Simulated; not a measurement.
# LuN (Fm-3m): a series of runs

Runs on LuN. Level: HSE06 form with a typed share of exact exchange. Tasks: single point.

All numbers are computed with an electronic-structure code; they aren't measurements. Logs are shortened: lines on timing, memory, paths and dates and some standing lists are left out, and cuts for length are marked.

**1. The crystal as given**

The structure is cubic, space group Fm-3m (No. 225). Conventional cell: a = 4.766 Å, b = 4.766 Å, c = 4.766 Å, α = 90.00°, β = 90.00°, γ = 90.00°. Lu (site symmetry m-3m) is surrounded by 6 N at 2.38 Å. N (site symmetry m-3m) is surrounded by 6 Lu at 2.38 Å.

**2. Single point, HSE06 form with a typed share of exact exchange**

input

```
crystal:
  lattice:
    - [0.0, 2.383, 2.383]
    - [2.383, 0.0, 2.383]
    - [2.383, 2.383, 0.0]
  atoms:
    - { symbol: Lu, position: [0.0, 0.0, 0.0] }
    - { symbol: "N", position: [0.5, 0.5, 0.5] }
hamiltonian:
  xc: { exchange: pbe, correlation: pbe, exx: { coeff: 0.2, omega: 0.2 } }
  pseudopotentials: { kind: paw }
kpoints:
  mp_grid: { grid: [5, 5, 5] }
scf:
  occupations: { method: fermi_dirac, width: 0.05 }
output:
  forces: true
  stress: true
  eigenvalues: true
```

Potentials or basis: built-in PAW.

Log:

```text
Warning: output.stress: scf.convergence.dr2_threshold = 1e-7 eV (the SCF's general default) is looser than the 2e-10 eV advised for a printed stress (1e-10 eV for each atom of the cell: 2). What an SCF threshold leaves in a stress goes as its square root, and in the free energy as the threshold itself, and one threshold admits the most on a small cell: of the crystals measured, under no hybrid functional and no lock of the moments, on runs that ended without the residual-converged pass, on stresses that held no estimate of that error, the worst erred by over 100 MPa in a component at 1e-7 eV an atom and by under 5 at 1e-10. Set scf.convergence.dr2_threshold to 2e-10 eV or tighter. The threshold is an SCF's pass mark: one that does not reach it within its budget of iterations ends unconverged, or closes short of it on a stop that the run arms, and scf.convergence.dr2_threshold's page says what that costs each kind of run
Warning: output.stress: scf.exx.energy_threshold = 1e-6 eV is looser than the 2e-8 eV advised for a stress under a hybrid functional (1e-8 eV for each atom of the cell: 2). Every SCF of the exchange loop can meet its threshold on dr2 while the loop round them stops early: no threshold on dr2 bounds what that leaves in the stress. Set scf.exx.energy_threshold to 2e-8 eV or tighter. The threshold is the loop's pass mark: a loop that does not reach it within its budget of cycles ends unconverged, and scf.exx.energy_threshold's page has the law
GPUs: using 1 of 1 available (devices: 1).
Engine: dft, x86_64-unknown-linux-gnu
Pseudopotentials: kind: paw
Pseudopotential: Lu, paw, valence charge 25, recommended cutoff 420 eV (normal), Lu.paw
Pseudopotential: N, paw, valence charge 5, recommended cutoff 420 eV (normal), N.paw
Functional definition: unnamed
  parameter a_1 = 0.2
  parameter omega_1 = 0.2/angstrom
  exchange = pbe_x + (-a_1)*pbe_x_sr(omega_1) + a_1*exact_x_sr(omega_1)
  correlation = pbe_c
device memory: the entry about to start is reckoned to put 0.4 GiB on a device that reports 62.8 GiB free (of which the cap on the GPU budget leaves the run 18.0 GiB)
GPU FFT provider: cuFFT
GPU libraries: cuBLAS 13.8.2, cuFFT 12.4.0, cuSOLVER 12.3.4
Crystal: 2 atoms, lattice volume = 27.065 Å³
Basis set: ecut = 420 eV, 531 PW (Γ), exchange–correlation on 48×48×48 points (8 copies of the dense FFT grid, shifted against one another)
Bands: 19, of which v1, the nominal top of the filled ones, is band 15 counted from 1 (14 counted from 0)
Symmetry: 48 space group operations
Space group: Fm-3m (ITA 225), of the structure as read, at distance tolerance 3.0e-5 Å
k-points: 10 of 125
Non-local potential: Lu, projectors of the file, l = 0: 3, l = 1: 2, l = 2: 2, l = 3: 3
Non-local potential: N, projectors of the file, l = 0: 2, l = 1: 2, l = 2: 1
PAW form: soft (Blöchl's): semilocal exchange-correlation on the pseudo side does not see the compensation charge
PAW frozen core: Lu, regenerated for the run's functional, and the local potential with it (the file was generated under x = pbe(κ = 0.804, μ = 0.2195149727645171), c = pbe(β = 0.06672455060314922))
PAW frozen core: N, regenerated for the run's functional, and the local potential with it (the file was generated under x = pbe(κ = 0.804, μ = 0.2195149727645171), c = pbe(β = 0.06672455060314922))
PAW one-centre angular grid: Lu, 590 points (default); XC on 96 Gauss nodes
PAW one-centre angular grid: N, 110 points (default); XC on 64 Gauss nodes
Initial density: superposition of atomic densities (neutral atoms: chi_scale 0, normalization atom), corrected by the library's trained network
Initial wavefunctions: pseudopotential atomic-orbital guess
GPU buffer pool allocated for 13824 grid points (all kernels)
GPU transforms: local potential and band sums: pruned to the plane-wave sphere, on 24×24×24
Functional: x = pbe(κ = 0.804, μ = 0.2195149727645171), c = pbe(β = 0.06672455060314922), warm-up for x = pbe(κ = 0.804, μ = 0.2195149727645171) + 0.2 (exact − pbe) at short range (hse, ω = 0.2 Å⁻¹), c = pbe(β = 0.06672455060314922)
SCF iter   1: F=—  HF=-15119.924898 eV  |F-HF|=—  |Δ(HF+E_count)|=         —  Δρ=2.33e-3  dr2=1.42e-3  ethr=1.77e-3  ⟨swp⟩=5.0  Hψ=792  notcnv=0
preconditioner: auto → none  [insulator: Δε(μ)=0.148 eV  Ē_g=14.420 eV  σ=0.050 eV  W_gap=0.61  n_scr=14 (ndim 8)  ℏωp=37.8 eV  f_vac=0.000  D(μ)=0.40/eV (n_scr^D=0)]
SCF iter   2: F=—  HF=-15119.924543 eV  |F-HF|=—  |Δ(HF+E_count)|=   3.55e-4  Δρ=8.59e-4  dr2=2.02e-4  ethr=4.73e-6  ⟨swp⟩=4.0  Hψ=646  notcnv=0
SCF iter   3: F=—  HF=-15119.924396 eV  |F-HF|=—  |Δ(HF+E_count)|=   1.46e-4  Δρ=3.16e-4  dr2=2.17e-5  ethr=6.74e-7  ⟨swp⟩=4.0  Hψ=549  notcnv=0
iter 4 solved again at ethr=5.78e-9 eV; its pass at ethr=7.24e-8 eV (dr2=1.73e-6 eV) is discarded
SCF iter   4: F=—  HF=-15119.924404 eV  |F-HF|=—  |Δ(HF+E_count)|=   7.87e-6  Δρ=1.13e-4  dr2=1.72e-6  ethr=5.78e-9  ⟨swp⟩=2.2  Hψ=771  notcnv=0
SCF iter   5: F=—  HF=-15119.924408 eV  |F-HF|=—  |Δ(HF+E_count)|=   3.13e-6  Δρ=8.54e-6  dr2=8.53e-9  ethr=5.72e-9  ⟨swp⟩=3.1  Hψ=371  notcnv=0
SCF iter   6: F=—  HF=-15119.924408 eV  |F-HF|=—  |Δ(HF+E_count)|=   3.73e-8  Δρ=7.16e-6  dr2=1.44e-8  ethr=2.84e-11  ⟨swp⟩=5.2  Hψ=682  notcnv=0
SCF iter   7: F=-15119.924408 eV  HF=-15119.924408 eV  |F-HF|=5.13e-10  |Δ(HF+E_count)|=   2.59e-9  Δρ=1.47e-6  dr2=5.64e-10  ethr=2.84e-11  ⟨swp⟩=3.1  Hψ=372  notcnv=0
SCF 1 converged in 7 iterations: F = -15119.924408 eV  dr2 = 5.64e-10
device memory: the entry about to start is reckoned to put 1.0 GiB on a device that reports 64.1 GiB free (of which the cap on the GPU budget leaves the run 18.0 GiB)
GPU FFT provider: cuFFT
GPU libraries: cuBLAS 13.8.2, cuFFT 12.4.0, cuSOLVER 12.3.4
Initial density: handed on by an earlier stage of this run
Initial wavefunctions: those handed on with the density
GPU buffer pool allocated for 13824 grid points (all kernels)
GPU transforms: local potential and band sums: pruned to the plane-wave sphere, on 24×24×24
Functional: x = pbe(κ = 0.804, μ = 0.2195149727645171) + 0.2 (exact − pbe) at short range (hse, ω = 0.2 Å⁻¹), c = pbe(β = 0.06672455060314922)
Exchange kernel: α = 0.2000, screened, ω = 0.2000 Å⁻¹, Wigner–Seitz truncation, v(0) = 1111.2428 eV·Å³, q-mesh 5×5×5, nearest image of the exchange supercell L = 16.85 Å, pair-density grid 15×15×15, without the augmentation charges, whose exchange is taken in its separable form by FFT convolution over the k-point mesh (sized by the pseudopotential files, 20×20×20 at the most), smooth part of the exact exchange by density-matrix convolution in up to 1.12 GiB of GPU memory as planned if the GPU has room (build and FFT work areas not counted)
Frozen-core exchange: fock
iter 1 solved again at ethr=6.10e-5 eV; its pass at ethr=1.00e-1 eV (dr2=1.83e-2 eV) is discarded
SCF iter   1: F=—  HF=-15119.811463 eV  |F-HF|=—  |Δ(HF+E_count)|=         —  Δρ=1.48e-2  dr2=3.96e-2  ethr=6.10e-5  ⟨swp⟩=4.2  Hψ=985  notcnv=0
eigensolver tolerance schedule calibrated: the retry pair's looser diagonalisation under-reported the residual by θ = 0.49 (0.15/decade); ethr = c·dr2/N_el runs at the constant in force after the calibration composes with the one it found (an armed cap, an earlier calibration), c = 4.3e-2
preconditioner: auto → none  [insulator: Δε(μ)=0.992 eV  Ē_g=17.118 eV  σ=0.050 eV  W_gap=1.00  n_scr=14 (ndim 8)  ℏωp=37.8 eV  f_vac=0.000  D(μ)=0.00/eV (n_scr^D=0)]
SCF iter   2: F=—  HF=-15119.770469 eV  |F-HF|=—  |Δ(HF+E_count)|=   4.10e-2  Δρ=9.27e-3  dr2=1.94e-2  ethr=5.13e-5  ⟨swp⟩=4.1  Hψ=703  notcnv=0
SCF iter   3: F=—  HF=-15119.749226 eV  |F-HF|=—  |Δ(HF+E_count)|=   2.12e-2  Δρ=2.84e-3  dr2=1.67e-3  ethr=2.25e-5  ⟨swp⟩=4.0  Hψ=644  notcnv=0
SCF iter   4: F=—  HF=-15119.758455 eV  |F-HF|=—  |Δ(HF+E_count)|=   9.23e-3  Δρ=1.95e-3  dr2=1.35e-3  ethr=1.20e-6  ⟨swp⟩=4.4  Hψ=589  notcnv=0
SCF iter   5: F=—  HF=-15119.757947 eV  |F-HF|=—  |Δ(HF+E_count)|=   5.08e-4  Δρ=1.40e-4  dr2=1.45e-5  ethr=1.20e-6  ⟨swp⟩=4.0  Hψ=517  notcnv=0
SCF iter   6: F=—  HF=-15119.758049 eV  |F-HF|=—  |Δ(HF+E_count)|=   1.02e-4  Δρ=2.70e-4  dr2=2.62e-5  ethr=2.45e-9  ⟨swp⟩=5.1  Hψ=745  notcnv=0
SCF iter   7: F=-15119.758042 eV  HF=-15119.758043 eV  |F-HF|=4.97e-7  |Δ(HF+E_count)|=   6.59e-6  Δρ=3.75e-5  dr2=7.10e-7  ethr=2.45e-9  ⟨swp⟩=4.9  Hψ=504  notcnv=0
SCF 2 stopped early in 7 iterations: F = -15119.758042 eV  dr2 = 7.10e-7
hybrid outer 1: dexx = +9.467e-3 eV, tail = 2.43e-4 eV
GPU FFT provider: cuFFT
GPU libraries: cuBLAS 13.8.2, cuFFT 12.4.0, cuSOLVER 12.3.4
GPU buffer pool allocated for 13824 grid points (all kernels)
GPU transforms: local potential and band sums: pruned to the plane-wave sphere, on 24×24×24
Exchange kernel: α = 0.2000, screened, ω = 0.2000 Å⁻¹, Wigner–Seitz truncation, v(0) = 1111.2428 eV·Å³, q-mesh 5×5×5, nearest image of the exchange supercell L = 16.85 Å, pair-density grid 15×15×15, without the augmentation charges, whose exchange is taken in its separable form by FFT convolution over the k-point mesh (sized by the pseudopotential files, 20×20×20 at the most), smooth part of the exact exchange by density-matrix convolution in up to 1.12 GiB of GPU memory as planned if the GPU has room (build and FFT work areas not counted)
Frozen-core exchange: fock
SCF iter   1: F=—  HF=-15119.757357 eV  |F-HF|=—  |Δ(HF+E_count)|=         —  Δρ=9.93e-5  dr2=2.71e-6  ethr=4.04e-6  ⟨swp⟩=2.5  Hψ=385  notcnv=0
preconditioner: auto → none  [insulator: Δε(μ)=0.942 eV  Ē_g=16.740 eV  σ=0.050 eV  W_gap=1.00  n_scr=14 (ndim 8)  ℏωp=37.8 eV  f_vac=0.000  D(μ)=0.00/eV (n_scr^D=0)]
SCF iter   2: F=—  HF=-15119.757358 eV  |F-HF|=—  |Δ(HF+E_count)|=   1.87e-6  Δρ=5.59e-5  dr2=9.01e-7  ethr=8.60e-9  ⟨swp⟩=4.1  Hψ=604  notcnv=0
SCF iter   3: F=—  HF=-15119.757358 eV  |F-HF|=—  |Δ(HF+E_count)|=   2.20e-7  Δρ=1.40e-5  dr2=2.39e-8  ethr=2.83e-9  ⟨swp⟩=3.2  Hψ=380  notcnv=0
SCF iter   4: F=—  HF=-15119.757358 eV  |F-HF|=—  |Δ(HF+E_count)|=   1.43e-7  Δρ=1.01e-5  dr2=2.71e-8  ethr=4.43e-11  ⟨swp⟩=4.5  Hψ=648  notcnv=0
SCF iter   5: F=-15119.757358 eV  HF=-15119.757358 eV  |F-HF|=6.00e-11  |Δ(HF+E_count)|=   9.52e-9  Δρ=5.99e-7  dr2=1.61e-10  ethr=4.43e-11  ⟨swp⟩=4.0  Hψ=468  notcnv=0
SCF 3 converged in 5 iterations: F = -15119.757358 eV  dr2 = 1.61e-10
  Residual-converged pass: ⟨swp⟩=3.5  Hψ=397  notcnv=0  max |occ|·‖R‖ = 2.4e-6 eV (tolerance 2.4e-6 eV)  dr2=1.63e-10  dr2_onsite=1.75e-11  max |Δocc| = 1.9e-16
hybrid outer 2: dexx = +8.454e-7 eV, tail = 3.56e-8 eV, Δε = 7.48e-3 eV (about 2.40e-4 eV left of the loop's levels)
hybrid SCF converged: 2 outer / 12 inner (+7 warm-up), last move |dexx| = 8.45e-7 eV, tail = 3.56e-8 eV
Stability not checked: this state was not tested for a lower state beside it, because the functional holds exact exchange (a hybrid, or Hartree-Fock), whose exchange loop this test does not read (fock_operator; see scf.lower_state_search)
Free energy (F): -15119.757358 eV
Frozen-core exchange: fock
Harris-Foulkes:  -15119.757358 eV  (|F-HF|=6.00e-11)
Internal energy: -15119.757353 eV  (E = F + TS)
E sigma→0 (E₀):  -15119.757355 eV
Entropy (-TS):   -0.000006 eV (-0.003 meV/atom)
Fermi energy:    16.562179 eV
--- Per-component energies (eV) ---
  E_band       = 97.528232
  E_kinetic    = 549.620814
  E_local      = -6179.210648  (includes V_loc(G=0)·N_el)
  E_nonlocal   = 610.911245
  E_hartree    = 2584.198463
  E_xc         = -234.690110
  E_vxc        = -280.947476  (∫ρ·V_xc dr)
  E_exx        = -96.451487  (= α·E_x^exact, valence–valence)
  E_paw        = -7441.898256  (= ΣΔE_a)
  E_vpaw       = 421.660204  (= ΣTr[D̂ρ^β])
  E_aug_tail   = 0.000165  (compensation charges beyond the density's cutoff)
  E_ewald      = -4913.574726
  E_core_change = 1.337187  (= ΣΔE_core)
  E_smearing   = -0.000006  (= −TS)
  E_closure    = -0.000000  (closes the sum)
  Σ components = -15119.757358   (vs F -15119.757358, Δ=0.00e0)
--- Forces (eV/Å), atoms counted from 1 ---
  atom   1  Lu    -0.00000000    -0.00000000    -0.00000000
  atom   2  N      0.00000000     0.00000000     0.00000000
  max |Σ_I F_I| component: 3.42e-30 eV/Å
--- Stress (GPa, compression-positive) ---
       -0.482755      -0.000000      -0.000000
        0.000000      -0.482755      -0.000000
       -0.000000       0.000000      -0.482755
  P = ⅓ Tr σ = -0.4828 GPa (-4.828 kbar)
--- Band table (eV; the first three rows and the last of 10) ---
  k-point 0: bands = ["-40.5017", "-9.9036", "-9.9036", "-9.9036", "0.9591", "10.8148", "10.8148", "10.8148", "10.9214", "11.0790", "11.0790", "11.0790", "16.1077", "16.1077", "16.1077", "20.3275", "20.3275", "20.3275", "20.4797"]
  k-point 1: bands = ["-40.4840", "-10.2501", "-9.9285", "-9.9285", "1.6804", "10.7673", "10.8701", "10.8701", "10.9459", "11.0434", "11.0434", "11.0800", "13.8069", "14.8571", "14.8571", "20.5663", "21.4200", "21.4200", "22.7437"]
  k-point 2: bands = ["-40.4551", "-10.7541", "-9.9685", "-9.9685", "2.9268", "10.6460", "10.9780", "10.9780", "10.9861", "11.0260", "11.0260", "11.0817", "11.3935", "13.4465", "13.4465", "22.1963", "23.7257", "23.7257", "24.4309"]
  k-point 9: bands = ["-40.4376", "-10.5410", "-10.3148", "-10.1417", "2.4528", "10.8692", "10.9504", "10.9841", "11.0129", "11.0316", "11.0336", "11.0616", "12.6676", "13.8040", "13.9437", "20.3303", "22.8295", "25.0890", "25.6054"]
```

It took 16 s on 1 × NVIDIA H100 80GB HBM3 with 2 threads of AMD EPYC 7R13 (Zen 3), shared host; peak memory 1.6 GiB.

Results:

```
Free energy            : -15119.7574 eV
Pressure               : -0.5 GPa
Band gap on the k mesh : 0.94 eV, indirect (least direct gap 1.71 eV)
```

Caveat: the k mesh is coarse (spacing up to 0.46 Å⁻¹), so the values aren't converged, least of all with exact exchange; odd divisions of the mesh miss points on the zone boundary, where band edges often lie, so the gap on the mesh can be too wide; the pressure holds a Pulay correction of +0.3 GPa for the finite cutoff; spin-orbit coupling is left out, which moves the levels of the heavy elements; the PAW data sets come from PBE, with cores solved anew for the run's functional, which leaves a small shift of forces and pressure; the thresholds are loose for stress.

**3. Single point, HSE06 form with a typed share of exact exchange**

input: that of step 2 with these lines changed.

```diff
@@ -9,3 +9,3 @@
 hamiltonian:
-  xc: { exchange: pbe, correlation: pbe, exx: { coeff: 0.2, omega: 0.2 } }
+  xc: { exchange: pbe, correlation: pbe, exx: { coeff: 0.25, omega: 0.2 } }
   pseudopotentials: { kind: paw }
```

Potentials or basis: built-in PAW.

Run time: 18 s. Hardware: 1 × NVIDIA H100 80GB HBM3 with 2 threads of AMD EPYC 7R13 (Zen 3), shared host; peak memory 1.6 GiB.

The run converged. Its results:

* Free energy: -15119.7476 eV
* Pressure: -0.7 GPa
* Band gap on the k mesh: 1.16 eV, indirect (least direct gap 1.95 eV)

Levels at points of the mesh, in eV from the valence-band top:
```
           k point  band 11  band 12  band 13  band 14  band 15  band 16  band 17  band 18  band 19
(0.00, 0.00, 0.00)    -5.47    -5.47     0.00     0.00     0.00     4.49     4.49     4.49     4.64
```

Caveat: the k mesh is coarse (spacing up to 0.46 Å⁻¹), so the values aren't converged, least of all with exact exchange; odd divisions of the mesh miss points on the zone boundary, where band edges often lie, so the gap on the mesh can be too wide; the pressure holds a Pulay correction of +0.3 GPa for the finite cutoff; spin-orbit coupling is left out, which moves the levels of the heavy elements; the PAW data sets come from PBE, with cores solved anew for the run's functional, which leaves a small shift of forces and pressure; the thresholds are loose for stress.

(Continued in part 2 of 2.)
